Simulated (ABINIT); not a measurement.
GaP:

```
Ga P
1.0
     3.84172    0.00000    0.00000
    -1.92086    3.32703    0.00000
     0.00000    0.00000    6.33293
Ga P
2 2
Direct
  0.33333 0.66667 0.00005
  0.66667 0.33333 0.50005
  0.33333 0.66667 0.37395
  0.66667 0.33333 0.87395
```

Measurements of this composition are mostly on another form, of space group No. 216.

Program: ABINIT 10.8.3 (patched build). Alike in all runs: potentials or basis JTH PAW PBE v2.0; no spin polarisation; cell as given; cutoff (eV) 544; smearing fermi-dirac 0.05 eV.

Task: Order these runs on this cell by their band gap on the k mesh, lowest first.
A. level RPBE; k mesh 8 × 8 × 4; mesh quality not flagged
B. level PBEsol; k mesh 5 × 5 × 2; mesh quality coarse
C. level HCTH407; k mesh 8 × 8 × 4; mesh quality not flagged

Result: B (1.27 eV), A (1.46 eV), C (1.68 eV).

Caveats: some runs use coarse meshes; an odd mesh through Γ misses points on the zone boundary, where band edges often lie (some runs).

A k mesh can miss the band edges, odd and even meshes differently.

Wall-clock times with 4 atoms in the input: PBEsol single point, 19 s; RPBE band structure, 72 s; HCTH407 band structure, 90 s. They ran on one thread of AMD EPYC 9R14 (Zen 4). Launch command: `abinit run.abi > log 2>&1`. This isn't a like-for-like benchmark. The hosts were shared with other jobs, which can slow a run.
